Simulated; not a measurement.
# NiPt (R-3m): notebook

One crystal, NiPt, is run at these levels: LDA; tasks: single point, equation of state.

All numbers are computed with an electronic-structure code; they aren't measurements. Logs are shortened: lines on timing, memory, paths and dates and some standing lists are left out, and cuts for length are marked.

## 1. The crystal as given

Symmetry: R-3m, No. 166, trigonal system. Conventional cell: a = 2.707 Å, b = 2.707 Å, c = 12.689 Å, α = 90.00°, β = 90.00°, γ = 120.00°. Pt (site symmetry -3m) has 6 Ni at 2.63 Å and 6 Pt at 2.71 Å as nearest neighbours. Ni (site symmetry -3m) is surrounded by 6 Pt at 2.63 Å and 6 Ni at 2.71 Å.

The cell comes from a database or a generator and needn't be the stable form of this composition.

## 2. Single point, LDA, collinear spin, ferromagnetic start, 12.62 Å³/atom (volume scaled by 0.94)

Contents of input.yaml:

```yaml
crystal:
  lattice:
    - [1.3259676024, 0.7655477522, 4.143301828]
    - [-1.3259676024, 0.7655477522, 4.143301828]
    - [0.0, -1.5310955044, 4.143301828]
  atoms:
    - { symbol: Pt, position: [0.5, 0.5, 0.5] }
    - { symbol: Ni, position: [0.0, 0.0, 0.0], spin: 1.0 }
kpoints:
  mp_grid: { grid: [11, 11, 11] }
scf:
  occupations: { method: fermi_dirac, width: 0.05 }
hamiltonian:
  xc: lda
  pseudopotentials: { kind: all_electron, lapw: { basis_error: 0.001 } }
magnetization:
  spin_polarized: true
output:
  forces: true
  stress: true
  eigenvalues: true
```

Potentials or basis: all-electron LAPW, scalar-relativistic.

Launch:

```sh
$ dft run input.yaml --threads 2 --pin off --max-ram 6144MiB --backend cpu --events-out ev --progress --plain --runs-dir out
```

The log of the run:

```text
Warning: RAYON_NUM_THREADS=2 ignored (pool sized by the plan → 2); use --threads N
LAPW: plane waves up to 8.927 Å⁻¹, error target 1.0e-3 eV per atom; small_component_spin mean_spin; Ni in spheres of 1.256 Å, 18 of its electrons in bands, Dirac shells []; Pt in spheres of 1.320 Å, 42 of its electrons in bands, Dirac shells [] (how accurate: hamiltonian.pseudopotentials.lapw.basis_error, Limitations)
Engine: dft, aarch64-unknown-linux-gnu
Pseudopotentials: kind: all_electron
Pseudopotential: Pt, LAPW, valence charge 42, lapw/all_electron/scalar/gaussian/Pt, Koelling and Harmon's equation, gaussian nucleus
Pseudopotential: Ni, LAPW, valence charge 18, lapw/all_electron/scalar/gaussian/Ni, Koelling and Harmon's equation, gaussian nucleus
Functional definition: SPW92
  exchange = slater_x
  correlation = pw_c
Crystal: 2 atoms, lattice volume = 25.235 Å³
Basis set: ecut = 303.5909540195514 eV, 299 PW (Γ), FFT grids on a1−a3, a2−a3, a3, exchange–correlation at level 2
Bands: 37, of which v1, the nominal top of the filled ones, is band 30 counted from 1 (29 counted from 0)
Symmetry: 12 space group operations
Space group: R-3m (ITA 166), of the structure as read, at distance tolerance 2.9e-5 Å
Magnetic group: BNS 166.97 (UNI 1327), of the structure as read, at distance tolerance 2.9e-5 Å
k-points: 146 of 1331
Non-local potential: Pt, projectors of the file, none
Non-local potential: Ni, projectors of the file, none
Initial density: superposition of atomic densities (chi_scale 0.1, normalization cell)
Starting moments: Σ|m| = 1 μB on 1 of 2 sites
Initial wavefunctions: plane waves of lowest kinetic energy (no species holds an atomic orbital)
Functional: x = slater, c = lda
iter 1 solved again at ethr=1.07e-2 eV; its pass at ethr=1.00e-1 eV (dr2=6.42e0 eV) is discarded
SCF iter   1: F=—  HF=-541997.437448 eV  |F-HF|=—  |Δ(HF+E_count)|=         —  Δρ=7.05e-2 (↑3.78e-2 ↓7.05e-2)  dr2=6.42e0  dr2_m=1.96e-1  M=0.133 μB ∫|m|=0.152 μB  β_m=0.30  ethr=1.07e-2  ⟨swp⟩=2.0  Hψ=68925  notcnv=0
Mixer restart at iter 1: flushing history
preconditioner: auto → Kerker (q_TF=auto, 3.152 Å⁻¹)  [metal: Δε(μ)=0.005 eV  Ē_g=12.624 eV  σ=0.050 eV  W_gap=0.02  n_scr=16 (ndim 8)  ℏωp=33.1 eV  f_vac=0.000  D(μ)=1.86/eV (n_scr^D=22)]
spin=Collinear: Kerker preconditioning applied to the charge; magnetization (m = ρ↑ − ρ↓) channel mixes plain (no charge-response kernel on spin).
iter 2 solved again at ethr=1.16e-4 eV; its pass at ethr=1.07e-2 eV (dr2=6.98e-2 eV) is discarded
SCF iter   2: F=—  HF=-541996.412784 eV  |F-HF|=—  |Δ(HF+E_count)|=    1.02e0  Δρ=1.06e-2 (↑4.97e-3 ↓1.06e-2)  dr2=6.97e-2  dr2_m=5.98e-3  M=0.853 μB ∫|m|=0.884 μB  β_m=0.28  ethr=1.16e-4  ⟨swp⟩=2.1  Hψ=55106  notcnv=0
SCF iter   3: F=—  HF=-541996.246249 eV  |F-HF|=—  |Δ(HF+E_count)|=         —  Δρ=2.15e-2 (↑8.01e-3 ↓2.15e-2)  dr2=5.49e-1  dr2_m=2.02e-2  M=0.568 μB ∫|m|=0.595 μB  β_m=0.33  ethr=1.16e-4  ⟨swp⟩=2.0  Hψ=32897  notcnv=0
the basis was enlarged: its passes take 1.7 MiB over the memory plan, 2 of 2 planned eigensolver slots
SCF iter   4: F=—  HF=-541996.204119 eV  |F-HF|=—  |Δ(HF+E_count)|=   4.21e-2  Δρ=1.10e-2 (↑4.80e-3 ↓1.10e-2)  dr2=1.99e-1  dr2_m=2.55e-3  M=0.704 μB ∫|m|=0.739 μB  β_m=0.38  ethr=1.16e-4  ⟨swp⟩=2.0  Hψ=31253  notcnv=0
SCF iter   5: F=—  HF=-541996.182443 eV  |F-HF|=—  |Δ(HF+E_count)|=   2.17e-2  Δρ=4.71e-3 (↑4.71e-3 ↓4.60e-3)  dr2=3.51e-2  dr2_m=2.50e-3  M=0.835 μB ∫|m|=0.879 μB  β_m=0.69  ethr=1.16e-4  ⟨swp⟩=2.0  Hψ=31094  notcnv=0
SCF iter   6: F=—  HF=-541996.200711 eV  |F-HF|=—  |Δ(HF+E_count)|=   1.83e-2  Δρ=2.76e-3 (↑2.08e-3 ↓2.76e-3)  dr2=1.02e-2  dr2_m=4.64e-4  M=0.892 μB ∫|m|=0.947 μB  β_m=0.57  ethr=5.85e-5  ⟨swp⟩=2.0  Hψ=31013  notcnv=0
SCF iter   7: F=—  HF=-541996.177038 eV  |F-HF|=—  |Δ(HF+E_count)|=   2.37e-2  Δρ=1.69e-3 (↑7.72e-4 ↓1.69e-3)  dr2=2.64e-3  dr2_m=2.11e-4  M=0.930 μB ∫|m|=0.993 μB  β_m=0.55  ethr=1.70e-5  ⟨swp⟩=2.0  Hψ=31147  notcnv=0
SCF iter   8: F=—  HF=-541996.175804 eV  |F-HF|=—  |Δ(HF+E_count)|=   1.23e-3  Δρ=6.38e-4 (↑4.63e-4 ↓6.38e-4)  dr2=2.73e-4  dr2_m=5.23e-5  M=0.943 μB ∫|m|=1.009 μB  β_m=0.70  ethr=4.41e-6  ⟨swp⟩=2.0  Hψ=31096  notcnv=0
SCF iter   9: F=—  HF=-541996.175720 eV  |F-HF|=—  |Δ(HF+E_count)|=   8.42e-5  Δρ=2.27e-4 (↑2.02e-4 ↓2.27e-4)  dr2=1.10e-4  dr2_m=3.25e-6  M=0.943 μB ∫|m|=1.008 μB  β_m=0.85  ethr=4.55e-7  ⟨swp⟩=2.0  Hψ=31086  notcnv=0
SCF iter  10: F=—  HF=-541996.175704 eV  |F-HF|=—  |Δ(HF+E_count)|=   1.61e-5  Δρ=7.76e-5 (↑7.26e-5 ↓7.76e-5)  dr2=5.18e-6  dr2_m=9.31e-7  M=0.945 μB ∫|m|=1.011 μB  β_m=0.83  ethr=1.83e-7  ⟨swp⟩=2.0  Hψ=31086  notcnv=0
SCF iter  11: F=—  HF=-541996.175704 eV  |F-HF|=—  |Δ(HF+E_count)|=   4.15e-7  Δρ=3.38e-5 (↑1.48e-5 ↓3.38e-5)  dr2=1.15e-6  dr2_m=2.70e-8  M=0.945 μB ∫|m|=1.011 μB  β_m=0.64  ethr=8.64e-9  ⟨swp⟩=2.0  Hψ=31086  notcnv=0
SCF iter  12: F=—  HF=-541996.175703 eV  |F-HF|=—  |Δ(HF+E_count)|=   1.27e-6  Δρ=8.12e-6 (↑8.10e-6 ↓8.12e-6)  dr2=6.88e-8  dr2_m=3.54e-9  M=0.945 μB ∫|m|=1.010 μB  β_m=0.82  ethr=1.92e-9  ⟨swp⟩=2.0  Hψ=31086  notcnv=0
SCF iter  13: F=—  HF=-541996.175702 eV  |F-HF|=—  |Δ(HF+E_count)|=   1.73e-8  Δρ=3.53e-6 (↑2.21e-6 ↓3.53e-6)  dr2=1.27e-8  dr2_m=2.51e-10  M=0.945 μB ∫|m|=1.010 μB  β_m=0.89  ethr=1.15e-10  ⟨swp⟩=2.0  Hψ=31086  notcnv=0
SCF iter  14: F=-541996.175702 eV  HF=-541996.175702 eV  |F-HF|=4.66e-10  |Δ(HF+E_count)|=   1.16e-9  Δρ=5.32e-7 (↑5.32e-7 ↓5.20e-7)  dr2=3.28e-10  dr2_m=1.59e-13  M=0.945 μB ∫|m|=1.010 μB  ethr=2.11e-11  ⟨swp⟩=2.0  Hψ=31086  notcnv=0
SCF 1 converged in 14 iterations: F = -541996.175702 eV  dr2 = 3.28e-10
SCF converged after 14 iterations
Magnetization: 0.9451 μB (30.4725 up, 29.5275 down)
Absolute magnetization: 1.0102 μB (∫|ρ↑−ρ↓|)
Spin contamination: 0.0090 ħ² per cell (⟨S²⟩ above its minimum at these occupations)
Per-site moments (μB) at R_I (Å): [(0.23715175574916714, 1.3196191599260656), (0.7314971526801557, 1.2564225235971211)]
Free energy (F): -541996.175702 eV
Harris-Foulkes:  -541996.175702 eV  (|F-HF|=4.66e-10)
Internal energy: -541996.149471 eV  (E = F + TS)
E sigma→0 (E₀):  -541996.162587 eV
Entropy (-TS):   -0.026232 eV (-13.116 meV/atom)
Fermi energy:    25.011044 eV
--- Per-component energies (eV) ---
  E_band       = -3638.799805
  E_kinetic    = 610379.757068
  E_xc         = -11078.178810
  E_electrostatic = -1141297.727728  (all electrons and nuclei)
  E_smearing   = -0.026232  (= −TS)
  E_closure    = 0.000000  (closes the sum)
  E_atoms      = -541980.285782  (free atoms, spherical and without spin; not in F)
  Σ components = -541996.175702   (vs F -541996.175702, Δ=0.00e0)
  Basis errors (estimates in eV, not in F): energy 2.4e-4 per atom: plane waves 2.1e-4 (1.1e-4 summed), levels above the bands 3.9e-146, relativity 7.1e-9, radial functions 3.1e-5, core shells 4.9e-7; eigenvalues (radial functions only) 1.8e-6; not estimated: angular momenta, meshes, grids; target (lapw.basis_error) 1.0e-3; muffin-tin radii Ni 1.256 Å, Pt 1.320 Å
--- Forces (eV/Å), atoms counted from 1 ---
  atom   1  Pt     0.00000000     0.00000000     0.00000000
  atom   2  Ni    -0.00000000     0.00000000    -0.00000000
  max |Σ_I F_I| component: 1.58e-30 eV/Å
--- Stress (GPa, compression-positive) ---
        2.090206       0.000000      -0.000000
        0.000000       2.090206      -0.000000
       -0.000000      -0.000000       0.453868
  P = ⅓ Tr σ = 1.5448 GPa (15.448 kbar)
--- Band table (eV; the first three rows and the last of 292) ---
  k-point 0 ↑: bands = ["-278.2676", "-278.2676", "-278.2600", "-278.2282", "-278.2282", "-77.6633", "-73.9962", "-42.5053", "-42.4890", "-42.4662", "-42.4662", "-42.4646", "-42.4523", "-42.4523", "-38.5889", "-38.3868", "-38.3868", "-28.0875", "-27.8800", "-27.8800", "14.6599", "18.0982", "20.7594", "20.7594", "22.1891", "22.1891", "22.4892", "23.6568", "23.6568", "24.8018", "24.8018", "24.8625", "31.8199", "40.2835", "43.7251", "44.7206", "44.7206"]
  k-point 1 ↑: bands = ["-278.2676", "-278.2676", "-278.2600", "-278.2282", "-278.2282", "-77.6625", "-73.9928", "-42.5051", "-42.4895", "-42.4664", "-42.4662", "-42.4645", "-42.4523", "-42.4522", "-38.5879", "-38.3935", "-38.3885", "-28.0818", "-27.9277", "-27.8915", "14.9921", "18.3172", "20.5753", "21.0048", "21.9175", "22.2382", "22.5501", "23.4619", "23.5753", "23.6924", "24.7119", "26.5562", "31.8820", "40.7746", "42.9631", "43.8165", "44.4170"]
  k-point 2 ↑: bands = ["-278.2676", "-278.2676", "-278.2600", "-278.2282", "-278.2282", "-77.6604", "-73.9839", "-42.5044", "-42.4908", "-42.4669", "-42.4663", "-42.4640", "-42.4524", "-42.4519", "-38.5852", "-38.4114", "-38.3930", "-28.0663", "-28.0545", "-27.9223", "15.9078", "18.8597", "20.2392", "21.1224", "21.6679", "22.3904", "22.6121", "22.7921", "23.4055", "23.8131", "24.4777", "28.2635", "32.2395", "39.3135", "42.2744", "43.4967", "43.6251"]
  k-point 145 ↓: bands = ["-278.2435", "-278.2435", "-278.2313", "-278.2037", "-278.2037", "-76.7858", "-73.8581", "-42.4691", "-42.4576", "-42.4282", "-42.4278", "-42.4277", "-42.4174", "-42.4173", "-37.7294", "-37.5491", "-37.5438", "-27.9090", "-27.7819", "-27.7458", "16.2473", "18.6933", "20.7409", "20.8567", "21.3743", "22.6212", "23.5091", "23.6118", "23.7702", "23.9157", "24.4478", "24.6998", "38.7423", "41.2672", "41.6551", "44.3515", "45.1294"]
```

Wall time 83 s (2 threads of Arm Neoverse V1, shared host); peak memory 0.97 GiB.

Results:

| Property | Result |
| --- | --- |
| Free energy | -541996.1757 eV |
| Pressure | 1.5 GPa |
| Band gap on the k mesh | none (metal or under the smearing width) |
| Net moment | 0.95 μB per cell |
| Absolute moment | 1.01 μB per cell |
| Site moments | Pt +0.24; Ni +0.73 μB |

## 3. Single point, LDA, collinear spin, ferromagnetic start, 12.89 Å³/atom (volume scaled by 0.96)

input.yaml: that of step 2 with these lines changed.

```diff
@@ -2,5 +2,5 @@
   lattice:
-    - [1.3259676024, 0.7655477522, 4.143301828]
-    - [-1.3259676024, 0.7655477522, 4.143301828]
-    - [0.0, -1.5310955044, 4.143301828]
+    - [1.3353057101, 0.7709391112, 4.1724809712]
+    - [-1.3353057101, 0.7709391112, 4.1724809712]
+    - [0.0, -1.5418782223, 4.1724809712]
   atoms:
```

Potentials or basis: all-electron LAPW, scalar-relativistic.

Launch:

```sh
$ dft run input.yaml --threads 2 --pin off --max-ram 6144MiB --backend cpu --events-out ev --progress --plain --runs-dir out
```

Run time: 86 s. Hardware: 2 threads of Arm Neoverse V1, shared host; peak memory 0.97 GiB.

It converged, with:

```
Free energy            : -541996.1713 eV
Pressure               : -4.0 GPa
Band gap on the k mesh : none (metal or under the smearing width)
Net moment             : 0.97 μB per cell
Absolute moment        : 1.04 μB per cell
Site moments           : Pt +0.24; Ni +0.75 μB
```

## 4. Single point, LDA, collinear spin, ferromagnetic start, 13.15 Å³/atom (volume scaled by 0.98)

input.yaml: that of step 3 with these lines changed.

```diff
@@ -2,5 +2,5 @@
   lattice:
-    - [1.3353057101, 0.7709391112, 4.1724809712]
-    - [-1.3353057101, 0.7709391112, 4.1724809712]
-    - [0.0, -1.5418782223, 4.1724809712]
+    - [1.344515006, 0.7762561006, 4.2012576114]
+    - [-1.344515006, 0.7762561006, 4.2012576114]
+    - [0.0, -1.5525122013, 4.2012576114]
   atoms:
```

Launch:

```sh
$ dft run input.yaml --threads 2 --pin off --max-ram 6144MiB --backend cpu --events-out ev --progress --plain --runs-dir out
```

It took 82 s on 2 threads of Arm Neoverse V1, shared host; peak memory 0.96 GiB.

The run converged. Its results:

| Property | Result |
| --- | --- |
| Free energy | -541996.1493 eV |
| Pressure | -9.0 GPa |
| Band gap on the k mesh | none (metal or under the smearing width) |
| Net moment | 0.99 μB per cell |
| Absolute moment | 1.06 μB per cell |
| Site moments | Pt +0.24; Ni +0.77 μB |

## 5. Single point, LDA, collinear spin, ferromagnetic start, 13.42 Å³/atom

input.yaml: that of step 4 with these lines changed.

```diff
@@ -2,5 +2,5 @@
   lattice:
-    - [1.344515006, 0.7762561006, 4.2012576114]
-    - [-1.344515006, 0.7762561006, 4.2012576114]
-    - [0.0, -1.5525122013, 4.2012576114]
+    - [1.3535998424, 0.7815012334, 4.2296453483]
+    - [-1.3535998424, 0.7815012334, 4.2296453483]
+    - [0.0, -1.5630024668, 4.2296453483]
   atoms:
```

Launch:

```sh
$ dft run input.yaml --threads 2 --pin off --max-ram 6144MiB --backend cpu --events-out ev --progress --plain --runs-dir out
```

Wall time 79 s (2 threads of Arm Neoverse V1, shared host); peak memory 0.96 GiB.

It converged, with:

```
Free energy            : -541996.1118 eV
Pressure               : -13.3 GPa
Band gap on the k mesh : none (metal or under the smearing width)
Net moment             : 1.00 μB per cell
Absolute moment        : 1.08 μB per cell
Site moments           : Pt +0.24; Ni +0.78 μB
```

## 6. Single point, LDA, collinear spin, ferromagnetic start, 13.69 Å³/atom (volume scaled by 1.02)

input.yaml: that of step 5 with these lines changed.

```diff
@@ -2,5 +2,5 @@
   lattice:
-    - [1.3535998424, 0.7815012334, 4.2296453483]
-    - [-1.3535998424, 0.7815012334, 4.2296453483]
-    - [0.0, -1.5630024668, 4.2296453483]
+    - [1.362564341, 0.7866768891, 4.257657061]
+    - [-1.362564341, 0.7866768891, 4.257657061]
+    - [0.0, -1.5733537782, 4.257657061]
   atoms:
```

Potentials or basis: all-electron LAPW, scalar-relativistic.

Launch:

```sh
$ dft run input.yaml --threads 2 --pin off --max-ram 6144MiB --backend cpu --events-out ev --progress --plain --runs-dir out
```

Wall time 79 s (2 threads of Arm Neoverse V1, shared host); peak memory 0.96 GiB.

Results (log left out):

```yaml
Free_energy: -541996.0607 eV
Pressure: -17.1 GPa
Band_gap_on_the_k_mesh: none (metal or under the smearing width)
Net_moment: 1.01 μB per cell
Absolute_moment: 1.09 μB per cell
Site_moments: Pt +0.24; Ni +0.80 μB
```

## 7. Single point, LDA, collinear spin, ferromagnetic start, 13.96 Å³/atom (volume scaled by 1.04)

input.yaml: that of step 6 with these lines changed.

```diff
@@ -2,5 +2,5 @@
   lattice:
-    - [1.362564341, 0.7866768891, 4.257657061]
-    - [-1.362564341, 0.7866768891, 4.257657061]
-    - [0.0, -1.5733537782, 4.257657061]
+    - [1.3714124093, 0.7917853237, 4.2853049595]
+    - [-1.3714124093, 0.7917853237, 4.2853049595]
+    - [0.0, -1.5835706474, 4.2853049595]
   atoms:
```

Launch:

```sh
$ dft run input.yaml --threads 2 --pin off --max-ram 6144MiB --backend cpu --events-out ev --progress --plain --runs-dir out
```

It took 86 s on 2 threads of Arm Neoverse V1, shared host; peak memory 0.96 GiB.

Results (log left out):

```yaml
Free_energy: -541995.9977 eV
Pressure: -20.4 GPa
Band_gap_on_the_k_mesh: none (metal or under the smearing width)
Net_moment: 1.02 μB per cell
Absolute_moment: 1.10 μB per cell
Site_moments: Pt +0.24; Ni +0.81 μB
```

## 8. Single point, LDA, collinear spin, ferromagnetic start, 14.23 Å³/atom (volume scaled by 1.06)

input.yaml: that of step 7 with these lines changed.

```diff
@@ -2,5 +2,5 @@
   lattice:
-    - [1.3714124093, 0.7917853237, 4.2853049595]
-    - [-1.3714124093, 0.7917853237, 4.2853049595]
-    - [0.0, -1.5835706474, 4.2853049595]
+    - [1.3801477557, 0.7968286783, 4.3126006314]
+    - [-1.3801477557, 0.7968286783, 4.3126006314]
+    - [0.0, -1.5936573566, 4.3126006314]
   atoms:
```

Launch:

```sh
$ dft run input.yaml --threads 2 --pin off --max-ram 6144MiB --backend cpu --events-out ev --progress --plain --runs-dir out
```

It took 83 s on 2 threads of Arm Neoverse V1, shared host; peak memory 0.95 GiB.

The run converged. Its results:

```yaml
Free_energy: -541995.9242 eV
Pressure: -23.3 GPa
Band_gap_on_the_k_mesh: none (metal or under the smearing width)
Net_moment: 1.03 μB per cell
Absolute_moment: 1.11 μB per cell
Site_moments: Pt +0.24; Ni +0.82 μB
```

## 9. Equation of state, LDA, collinear spin, ferromagnetic start

Potentials or basis: all-electron LAPW, scalar-relativistic.

No new run: the results of the series are fitted here.

Results:

| Item | Value |
| --- | --- |
| Equilibrium volume | 12.69 Å³/atom |
| Bulk modulus at fixed shape and positions | 273 GPa |
| Pressure derivative of the bulk modulus | 5.1 |

Energy against volume, from the lowest point:
```tsv
volume (Å³/atom)	energy (meV/atom)
12.617	0.00
12.886	2.21
13.154	13.21
13.423	31.95
13.691	57.51
13.960	89.02
14.228	125.75
```

Caveat: the cell was scaled at fixed shape and fractional positions, which overstates the stiffness of a crystal with free parameters, most of all of layers and chains.
